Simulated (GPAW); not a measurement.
# V (Im-3m) in GPAW: equation of state with r2SCAN

Aim: the equation of state of V with r2SCAN.

Program: GPAW 26.7.0. These are calculated values, not measurements. Logs are shortened: lines on timing, memory, paths and dates and some standing lists are left out, and cuts for length are marked. The log counts tension as positive stress, the text compression.

## Step 1: The crystal as given

It takes space group Im-3m (No. 229, cubic). The conventional cell has a = 3.029 Å, b = 3.029 Å, c = 3.029 Å, α = 90.00°, β = 90.00°, γ = 90.00°. V (site symmetry m-3m) has 8 V at 2.62 Å as nearest neighbours.

## Step 2: Equation of state, r2SCAN, collinear spin, ferromagnetic start

Input file run.py:

```python
from ase import Atoms
from ase.eos import EquationOfState
from ase.io import Trajectory
from ase.units import GPa
from gpaw import GPAW, PW

atoms = Atoms(['V'],
              cell=[[-1.51435, 1.51435, 1.51435],
                    [1.51435, -1.51435, 1.51435],
                    [1.51435, 1.51435, -1.51435]],
              scaled_positions=[[0.0, 0.0, 0.0]],
              pbc=True)
atoms.set_initial_magnetic_moments([2.0])

traj = Trajectory('eos.traj', 'w')
volumes, energies = [], []
for x in [0.94, 0.96, 0.98, 1.0, 1.02, 1.04, 1.06]:
    a = atoms.copy()
    a.set_cell(atoms.cell * x**(1 / 3), scale_atoms=True)
    calc = GPAW(mode=PW(600),
                xc='MGGA_X_R2SCAN+MGGA_C_R2SCAN',
                kpts={'size': (12, 12, 12), 'gamma': True},
                occupations={'name': 'fermi-dirac', 'width': 0.05},
                nbands=15,
                convergence={'density': 1e-05, 'energy': 1e-05},
                maxiter=150,
                txt=f'eos-{x:.2f}.txt')
    a.calc = calc
    energies.append(a.get_potential_energy(force_consistent=True))
    volumes.append(a.get_volume())
    p = -a.get_stress()[:3].mean() / GPa
    calc.write(f'eos-{x:.2f}.gpw')
    traj.write(a)
    print(f'{x:.2f} {volumes[-1]:10.4f} A^3 {energies[-1]:14.6f} eV {p:9.3f} GPa', flush=True)

v0, e0, B = EquationOfState(volumes, energies, eos='birchmurnaghan').fit()
print(f'V0 = {v0:.4f} A^3, E0 = {e0:.6f} eV, B0 = {B / GPa:.2f} GPa')
```

Potentials or basis: GPAW PAW data sets (gpaw-data 1.2.1), pw.

Started as:

```bash
$ OMP_NUM_THREADS=1 python run.py
```

Standard output:

```text
__  _  _
 | _ |_)|_||  |
 |__||  | ||/\| - 26.7.0

Input parameters:
  mode=PW(ecut=600.0),
  convergence={'density': 1e-05, 'energy': 1e-05},
  kpts=MonkhorstPack(size=(12, 12, 12), gamma=True),
  maxiter=150,
  nbands=15,
  occupations=Occupations(name='fermi-dirac', width=0.05),
  xc=XC(name='MGGA_X_R2SCAN+MGGA_C_R2SCAN')

Diagonalizing LCAO Hamiltonian
Converting LCAO to pw mode

       V

Atoms  # Å, Bohr magnetons
|   | symbol |        x |        y |        z |    initial magnetic moments |
|---|--------|----------|----------|----------|-----------------------------|
| 0 |      V | 0.000000 | 0.000000 | 0.000000 | ( 0.0000,  0.0000,  2.0000) |

Unit cell  # Å
| periodic |         x |         y |         z |  lengths |     angles |
|----------|-----------|-----------|-----------|----------|------------|
|      yes | -1.504186 |  1.504186 |  1.504186 | 2.605327 | 109.471221 |
|      yes |  1.504186 | -1.504186 |  1.504186 | 2.605327 | 109.471221 |
|      yes |  1.504186 |  1.504186 | -1.504186 | 2.605327 | 109.471221 |

Number of symmetries: 48
Symmetry operations  # r_c * U_cc + t_c -> r_c
|    | kind |            matrix            |
|----|------|------------------------------|
|  0 |  σ   |  1, 1, 1,  0, 0,-1,  0,-1, 0 |
|  1 |  C4  |  1, 1, 1,  0, 0,-1, -1, 0, 0 |
|  2 |  C2  |  1, 1, 1,  0,-1, 0,  0, 0,-1 |
|  3 |  S6  |  1, 1, 1,  0,-1, 0, -1, 0, 0 |
|  4 |  S6  |  1, 1, 1, -1, 0, 0,  0, 0,-1 |
|  5 |  C4  |  1, 1, 1, -1, 0, 0,  0,-1, 0 |
|  6 |  E   |  1, 0, 0,  0, 1, 0,  0, 0, 1 |
|  7 |  σ   |  1, 0, 0,  0, 1, 0, -1,-1,-1 |
|  8 |  σ   |  1, 0, 0,  0, 0, 1,  0, 1, 0 |
|  9 |  C3  |  1, 0, 0,  0, 0, 1, -1,-1,-1 |
| 10 |  C3  |  1, 0, 0, -1,-1,-1,  0, 1, 0 |
| 11 |  σ   |  1, 0, 0, -1,-1,-1,  0, 0, 1 |
| 12 |  σ   |  0, 1, 0,  1, 0, 0,  0, 0, 1 |
| 13 |  C2  |  0, 1, 0,  1, 0, 0, -1,-1,-1 |
| 14 |  C3  |  0, 1, 0,  0, 0, 1,  1, 0, 0 |
| 15 |  S4  |  0, 1, 0,  0, 0, 1, -1,-1,-1 |
| 16 |  S4  |  0, 1, 0, -1,-1,-1,  1, 0, 0 |
| 17 |  C3  |  0, 1, 0, -1,-1,-1,  0, 0, 1 |
| 18 |  C3  |  0, 0, 1,  1, 0, 0,  0, 1, 0 |
| 19 |  S4  |  0, 0, 1,  1, 0, 0, -1,-1,-1 |
| 20 |  σ   |  0, 0, 1,  0, 1, 0,  1, 0, 0 |
| 21 |  C3  |  0, 0, 1,  0, 1, 0, -1,-1,-1 |
| 22 |  C2  |  0, 0, 1, -1,-1,-1,  1, 0, 0 |
| 23 |  S4  |  0, 0, 1, -1,-1,-1,  0, 1, 0 |
| 24 |  C4  |  0, 0,-1,  1, 1, 1,  0,-1, 0 |
| 25 |  σ   |  0, 0,-1,  1, 1, 1, -1, 0, 0 |
| 26 |  S6  |  0, 0,-1,  0,-1, 0,  1, 1, 1 |
| 27 |  C2  |  0, 0,-1,  0,-1, 0, -1, 0, 0 |
| 28 |  C4  |  0, 0,-1, -1, 0, 0,  1, 1, 1 |
| 29 |  S6  |  0, 0,-1, -1, 0, 0,  0,-1, 0 |
| 30 |  S6  |  0,-1, 0,  1, 1, 1,  0, 0,-1 |
| 31 |  C4  |  0,-1, 0,  1, 1, 1, -1, 0, 0 |
| 32 |  C4  |  0,-1, 0,  0, 0,-1,  1, 1, 1 |
| 33 |  S6  |  0,-1, 0,  0, 0,-1, -1, 0, 0 |
| 34 |  σ   |  0,-1, 0, -1, 0, 0,  1, 1, 1 |
| 35 |  C2  |  0,-1, 0, -1, 0, 0,  0, 0,-1 |
| 36 |  C2  | -1, 0, 0,  1, 1, 1,  0, 0,-1 |
| 37 |  S6  | -1, 0, 0,  1, 1, 1,  0,-1, 0 |
| 38 |  S6  | -1, 0, 0,  0, 0,-1,  1, 1, 1 |
| 39 |  C2  | -1, 0, 0,  0, 0,-1,  0,-1, 0 |
| 40 |  C2  | -1, 0, 0,  0,-1, 0,  1, 1, 1 |
| 41 |  i   | -1, 0, 0,  0,-1, 0,  0, 0,-1 |
| 42 |  S4  | -1,-1,-1,  1, 0, 0,  0, 1, 0 |
| 43 |  C3  | -1,-1,-1,  1, 0, 0,  0, 0, 1 |
| 44 |  C3  | -1,-1,-1,  0, 1, 0,  1, 0, 0 |
| 45 |  σ   | -1,-1,-1,  0, 1, 0,  0, 0, 1 |
| 46 |  S4  | -1,-1,-1,  0, 0, 1,  1, 0, 0 |
| 47 |  C2  | -1,-1,-1,  0, 0, 1,  0, 1, 0 |

BZ-sampling:
  Number of BZ points: 1728
  Number of IBZ points: 72

  Monkhorst-Pack size: [12, 12, 12]
  Monkhorst-Pack shift: [0.041666666666666664, 0.041666666666666664, 0.041666666666666664]

K-points  # in reciprocal-cell coordinates
|     |                                coordinates |     weight |
|-----|--------------------------------------------|------------|
|   0 | ( -0.00000000,  -0.00000000,  -0.00000000) | 0.00057870 |
|   1 | (  0.08333333,  -0.00000000,  -0.00000000) | 0.00694444 |
|   2 | (  0.08333333,   0.08333333,  -0.08333333) | 0.00347222 |
|   3 | (  0.16666667,  -0.00000000,  -0.08333333) | 0.01388889 |
|   4 | (  0.16666667,  -0.00000000,  -0.00000000) | 0.00694444 |
|   5 | (  0.16666667,   0.08333333,  -0.08333333) | 0.01388889 |
|   6 | (  0.16666667,   0.16666667,  -0.16666667) | 0.00347222 |
|   7 | (  0.25000000,  -0.08333333,  -0.08333333) | 0.00462963 |
|   8 | (  0.25000000,  -0.00000000,  -0.08333333) | 0.02777778 |
|   9 | (  0.25000000,  -0.00000000,  -0.00000000) | 0.00694444 |
| ... |                                            |            |
|  71 | (  0.50000000,   0.50000000,   0.50000000) | 0.00057870 |

Plane wave coefficients: 468
Cutoff: 600.0 eV

Spin-components: 2 (collinear spins)
Bands:           15
Projectors:      6
Spin-degeneracy: 1
Datatype:        complex128

Parallelization:
  kpt:    1
  domain: 1
  band:   1

Density:
  Valence electrons: 13.0
  Components: 2
  Grid points: [15 15 15]
  Charge: 0.0  # |e|

Potential:
  Grid points: [15 15 15]

species:
  V:
    name:    Vanadium
    Z:       23.0
    valence: 13
    core:    10
    charge:  0.0  # [|e|]
    compensation charges:
      type: gauss
      rc: 0.37  # [Å]
      lmax: 2
    cutoffs:
      filter: 2.14  # [Å]
      core: 0.96  # [Å]
    projectors
    | kind |    occ | energy [eV] | rcut [Å] |
    |------|--------|-------------|----------|
    |   3s |  2.000 |     -70.222 |    1.254 |
    |   4s |  2.000 |      -4.702 |    1.254 |
    |   3p |  6.000 |     -44.043 |    1.281 |
    |   4p |  0.000 |      -1.444 |    1.281 |
    |   3d |  3.000 |      -5.164 |    1.169 |
    |    d |        |      22.047 |    1.169 |

    Using partial waves for V as LCAO basis

Reference energy: -25820.495562  # eV

eigensolver:
  PPCG
  Converge bands: occupied
  niter=2

density mixing:
  MSR1-Mixer
  Pratt-step length: 0.05
  Maximum mixing coefficient: 0.75
  Old densities: 10
  SVD Regularization: 0.005
  Good broyden scale: 1.0
  Trust region scale: 1.0
  Backstep threshold: 4.0
  History deletion threshold: 6.0
  Fourier metric: weight=20.0, sigma=0.015

occupation numbers:
  Fermi-Dirac:
    width: 0.0500  # eV

poisson solver:
  ecut: 4800.0  # eV

xc functional:
  name: MGGA_X_R2SCAN+MGGA_C_R2SCAN with 2 nearest neighbor stencil

convergence criteria:
- Maximum integral of absolute [dens]ity change: 1e-05 electrons / valence electron
- Maximum [total energy] change in last 3 cyles: 1e-05 eV / valence electron
- Maximum integral of absolute [eigenst]ate change: 4e-08 eV^2 / valence electron
maximum number of iterations: 150

SCF iterations
|iter     | |      energy | eigst |  dens |  magmom |
|---------|-|-------------|-------|-------|---------|
|iter:   1| |  -15.406573 | +0.36 |       |  +2.0071|
|iter:   2| |  -12.915414 | -1.69 | -0.85 |  +1.9569|
|iter:   3| |  -12.998439 | -1.79 | -0.89 |  +1.3427|
|iter:   4| |  -13.104185 | -1.99 | -1.21 |  +0.7738|
|iter:   5| |  -13.120197 | -2.50 | -1.71 |  +0.5518|
|iter:   6| |  -13.121246 | -4.48 | -2.52 |  +0.5488|
|iter:   7| |  -13.121613 | -4.60 | -2.71 |  +0.5378|
|iter:   8| |  -13.121805 | -3.96 | -2.98 |  +0.5205|
|iter:   9| |  -13.121801 | -5.38 | -3.29 |  +0.5153|
|iter:  10| |  -13.121693c| -5.09 | -3.39 |  +0.5016|
|iter:  11| |  -13.121707c| -5.68 | -3.53 |  +0.4996|
|iter:  12| |  -13.121709c| -7.47c| -4.05 |  +0.4999|
|iter:  13| |  -13.121705c| -8.10c| -4.42 |  +0.4994|
|iter:  14| |  -13.121704c| -7.87c| -4.96 |  +0.4992|
|iter:  15| |  -13.121704c| -8.74c| -5.88c|  +0.4992|

Converged in 15 steps
Energy contributions relative to reference atoms: (reference = -25820.495562)

Energy contributions:
  Kinetic:          -2.537665
  Coulomb:           1.528946
  Zero:              0.152179
  External:          0.000000
  Xc:              -12.258755
  Entropy:          -0.012818
  Spinorbit:         0.000000
  ----------------------------
  Free energy:     -13.128112
  Extrapolated:    -13.121704

dipole moment: (-3.651790, -3.651790, -3.651790)  # |e|*Ang

Total magnetic moment: (0.000000, 0.000000, 0.499152)

Local magnetic moments
|        x |        y |        z |
|----------|----------|----------|
| 0.000000 | 0.000000 | 0.406344 |  # V    0

Fermi level: 9.382
Eigenvalues  # (at kpt = [-0.000, -0.000, -0.000])
| band index |      eig [eV] | occ [0-1] |      eig [eV] | occ [0-1] |
|------------|---------------|-----------|---------------|-----------|
|          0 |       -57.234 |     1.000 |       -56.750 |     1.000 |
|          1 |       -29.408 |     1.000 |       -28.923 |     1.000 |
|          2 |       -29.408 |     1.000 |       -28.923 |     1.000 |
|          3 |       -29.408 |     1.000 |       -28.923 |     1.000 |
|          4 |         2.176 |     1.000 |         2.507 |     1.000 |
|          5 |         9.467 |     0.155 |        10.191 |     0.000 |
|          6 |         9.467 |     0.155 |        10.191 |     0.000 |
|          7 |         9.467 |     0.155 |        10.191 |     0.000 |
|          8 |        11.909 |     0.000 |        12.073 |     0.000 |
|          9 |        11.909 |     0.000 |        12.073 |     0.000 |
|         10 |        30.814 |     0.000 |        31.143 |     0.000 |
|         11 |        30.814 |     0.000 |        31.143 |     0.000 |
|         12 |        30.814 |     0.000 |        31.143 |     0.000 |
|        ... |               |           |               |           |
|         14 |        37.684 |     0.000 |        37.792 |     0.000 |

No gap
No difference between direct/indirect transitions

Stress tensor  # eV/Ang^3
|         x |         y |         z |
|-----------|-----------|-----------|
|  0.004763 | -0.000000 | -0.000000 |
| -0.000000 |  0.004763 |  0.000000 |
| -0.000000 |  0.000000 |  0.004763 |

# Writing to eos-0.98.gpw (mode='')
```

Run time: 17 min. Hardware: 1 thread of Arm Neoverse N1, shared host; peak memory 0.65 GiB.

What came out:

- Equilibrium volume: 13.55 Å³/atom (rough: see the caveat)
- Bulk modulus: 175 GPa (rough)

Energy against volume, from the lowest point:
| volume (Å³/atom) | energy (meV/atom) |
| --- | --- |
| 13.058 | 10.18 |
| 13.336 | 1.99 |
| 13.613 | 0.00 |
| 13.891 | 4.39 |
| 14.169 | 14.57 |
| 14.447 | 29.89 |
| 14.725 | 50.05 |

Caveat: the fit is doubtful: noisy points or a state that changes with volume; the PAW data sets were made with another functional, which shifts forces and pressure a little.
